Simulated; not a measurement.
The following input was run with an electronic-structure code.

```yaml
crystal:
  lattice:
    - [6.9423552, 0.0, 0.0]
    - [0.0, 6.9423552, 0.0]
    - [0.0, 0.0, 4.104633]
  atoms:
    - { symbol: K, position: [0.0, 0.5, 0.4989270528] }
    - { symbol: K, position: [0.5, 0.0, 0.4989270528] }
    - { symbol: Pd, position: [0.0, 0.0, -0.0350577664] }
    - { symbol: Cl, position: [0.2424592035, 0.238007052, 0.0093009152] }
    - { symbol: Cl, position: [0.761992948, 0.2424592035, 0.0093009152] }
    - { symbol: Cl, position: [0.7575407965, 0.761992948, 0.0093009152] }
    - { symbol: Cl, position: [0.238007052, 0.7575407965, 0.0093009152] }
basis:
  ecutwfc: 420
kpoints:
  mp_grid: { grid: [4, 4, 8] }
hamiltonian:
  xc: pbesol
scf:
  occupations: { method: gaussian, width: 0.02 }
output:
  forces: true
  stress: true
  eigenvalues: true
```

Command:
```bash
dft run input.yaml --threads 1 --pin off --max-ram 2560MiB --backend cpu --events-out ev --progress --plain --runs-dir out
```

These are results of DFT PBEsol, scalar-relativistic, plane waves, PAW, not measurements.

Part of what the program printed, abridged:

```
Pseudopotentials: kind: paw
Pseudopotential: K, paw, valence charge 9, recommended cutoff 420 eV (normal)
Pseudopotential: Pd, paw, valence charge 18, recommended cutoff 420 eV (normal)
Pseudopotential: Cl, paw, valence charge 7, recommended cutoff 420 eV (normal)
Functional definition: PBEsol
Crystal: 7 atoms, lattice volume = 197.828 Å³
Basis set: ecut = 420 eV, 3849 PW (Γ), exchange–correlation on 96×96×60 points (8 copies of the dense FFT grid, shifted against one another)
Bands: 39, of which v1, the nominal top of the filled ones, is band 32 counted from 1 (31 counted from 0)
Symmetry: 4 space group operations
Space group: P4 (ITA 75), of the structure as read, at distance tolerance 5.8e-5 Å
k-points: 30 of 128 (time reversal used)
Initial density: superposition of atomic densities (neutral atoms: chi_scale 0, normalization atom), corrected by the library's trained network
Initial wavefunctions: pseudopotential atomic-orbital guess
Functional: x = pbesol(κ = 0.804, μ = 0.12345679), c = pbesol(β = 0.046)
SCF iter   1: F=—  HF=-14191.419440 eV  |F-HF|=—  |Δ(HF+E_count)|=         —  Δρ=3.97e-3  dr2=3.46e-2  ethr=1.77e-3  ⟨swp⟩=8.3  Hψ=5438  notcnv=0  defer=2
SCF iter   2: F=—  HF=-14191.411025 eV  |F-HF|=—  |Δ(HF+E_count)|=   8.41e-3  Δρ=1.59e-3  dr2=5.50e-3  ethr=5.41e-5  ⟨swp⟩=2.3  Hψ=2047  notcnv=0  defer=59
SCF iter   3: F=—  HF=-14191.410095 eV  |F-HF|=—  |Δ(HF+E_count)|=   9.30e-4  Δρ=4.65e-4  dr2=4.34e-4  ethr=8.60e-6  ⟨swp⟩=2.0  Hψ=1992  notcnv=0  defer=29
automatic band count: iteration 3 solves 38 bands in place of 39: the levels show a gap, and the empty bands left out lie too high to hold charge; the band table lists the bands solved (type scf.n_extra_bands for more)
SCF iter   4: F=—  HF=-14191.410203 eV  |F-HF|=—  |Δ(HF+E_count)|=   1.07e-4  Δρ=3.99e-4  dr2=4.08e-4  ethr=6.78e-7  ⟨swp⟩=2.0  Hψ=2051  notcnv=0  defer=29
SCF iter   5: F=—  HF=-14191.410162 eV  |F-HF|=—  |Δ(HF+E_count)|=   4.06e-5  Δρ=9.95e-5  dr2=3.42e-5  ethr=6.38e-7  ⟨swp⟩=2.0  Hψ=1244  notcnv=0  defer=29
SCF iter   6: F=—  HF=-14191.410188 eV  |F-HF|=—  |Δ(HF+E_count)|=   2.63e-5  Δρ=2.61e-5  dr2=1.55e-6  ethr=5.35e-8  ⟨swp⟩=2.0  Hψ=1520  notcnv=0  defer=29
SCF iter   7: F=-14191.410189 eV  HF=-14191.410189 eV  |F-HF|=4.14e-8  |Δ(HF+E_count)|=   8.13e-7  Δρ=5.26e-6  dr2=9.28e-8  ethr=1.56e-10  ⟨swp⟩=8.0  Hψ=6162  notcnv=0
SCF 1 converged in 7 iterations: F = -14191.410189 eV  dr2 = 9.28e-8
SCF converged after 7 iterations
Free energy (F): -14191.410189 eV
Harris-Foulkes:  -14191.410189 eV  (|F-HF|=4.14e-8)
Internal energy: -14191.410189 eV  (E = F + TS)
E sigma→0 (E₀):  -14191.410189 eV
Fermi energy:    3.389397 eV
--- Per-component energies (eV) ---
  E_band       = -706.242780
  E_kinetic    = 1661.720217
  E_local      = -6382.868563  (includes V_loc(G=0)·N_el)
  E_nonlocal   = 363.010501
  E_hartree    = 2525.304020
  E_xc         = -856.496551
  E_vxc        = -1021.249121  (∫ρ·V_xc dr)
  E_paw        = -7775.668425  (= ΣΔE_a)
  E_vpaw       = -377.467982  (= ΣTr[D̂ρ^β])
  E_aug_tail   = 0.000578  (compensation charges beyond the density's cutoff)
  E_ewald      = -3727.243989
  E_core_change = 0.832023  (= ΣΔE_core)
  E_smearing   =  0.000000  (= −TS)
--- Forces (eV/Å), atoms counted from 1 ---
  atom   1  K      0.00000000     0.00000000     0.06355313
  atom   2  K      0.00000000     0.00000000     0.06355313
  atom   3  Pd     0.00000000     0.00000000     0.89142033
  atom   4  Cl    -0.53028400    -0.48993253    -0.25463000
  atom   5  Cl     0.48993253    -0.53028400    -0.25463000
  atom   6  Cl     0.53028400     0.48993253    -0.25463000
  atom   7  Cl    -0.48993253     0.53028400    -0.25463000
--- Stress (GPa, compression-positive) ---
       -2.206877       0.000000       0.000000
        0.000000      -2.206877       0.000000
        0.000000       0.000000      -0.136053
  P = ⅓ Tr σ = -1.5166 GPa (-15.166 kbar)
--- Band table (eV; the first three rows and the last of 30) ---
  k-point 0: bands = ["-80.4144", "-46.4805", "-46.4805", "-45.5294", "-25.2215", "-25.2187", "-11.4291", "-11.0908", "-11.0908", "-10.8422", "-8.8184", "-8.8184", "-8.7486", "-8.7329", "-8.6604", "-8.6604", "-1.5455", "-1.1029", "-1.0816", "-0.1395", "-0.1395", "0.5637", "0.5637", "0.9672", "1.5941", "1.6187", "1.6187", "1.9956", "2.0032", "2.0089", "2.6689", "2.6689", "4.7734", "6.9178", "8.4295", "10.0272", "10.0272", "10.0281"]
  k-point 1: bands = ["-80.4144", "-46.4805", "-46.4805", "-45.5296", "-25.2200", "-25.2174", "-11.4368", "-11.0688", "-11.0688", "-10.8335", "-8.8130", "-8.8130", "-8.7624", "-8.7414", "-8.6828", "-8.6828", "-1.5263", "-1.0944", "-1.0347", "-0.1460", "-0.1451", "0.4961", "0.4986", "0.7756", "1.4755", "1.6056", "1.6079", "2.0172", "2.0219", "2.1113", "2.6431", "2.6438", "4.7768", "7.1410", "8.6419", "9.5392", "10.2239", "10.2258"]
  k-point 2: bands = ["-80.4144", "-46.4805", "-46.4805", "-45.5300", "-25.2165", "-25.2141", "-11.4559", "-11.0136", "-11.0136", "-10.8124", "-8.8323", "-8.8001", "-8.8001", "-8.7392", "-8.7392", "-8.7227", "-1.4801", "-1.0861", "-0.9108", "-0.1628", "-0.1611", "0.3428", "0.3465", "0.3848", "1.2088", "1.5783", "1.5815", "2.0591", "2.0725", "2.3507", "2.5865", "2.5877", "4.7854", "7.5812", "8.6194", "9.2622", "10.5198", "10.5378"]
  k-point 29: bands = ["-80.4144", "-46.4805", "-46.4805", "-45.5305", "-25.2104", "-25.2104", "-11.2058", "-11.0201", "-11.0201", "-10.9624", "-8.8330", "-8.8229", "-8.7808", "-8.7778", "-8.7765", "-8.7765", "-1.4692", "-0.8688", "-0.5724", "-0.1052", "-0.1052", "0.3588", "0.3588", "0.4349", "0.8062", "1.0393", "1.0393", "1.1243", "2.4420", "2.4420", "2.5269", "2.8149", "4.0699", "7.8962", "10.2208", "10.5931", "10.5931", "10.7648"]
```

Self-consistency was reached.

Run time: the PBEsol single point behind this (7 atoms in its input) needed 12 s of wall time on one thread (processor not recorded). The program was a development build.
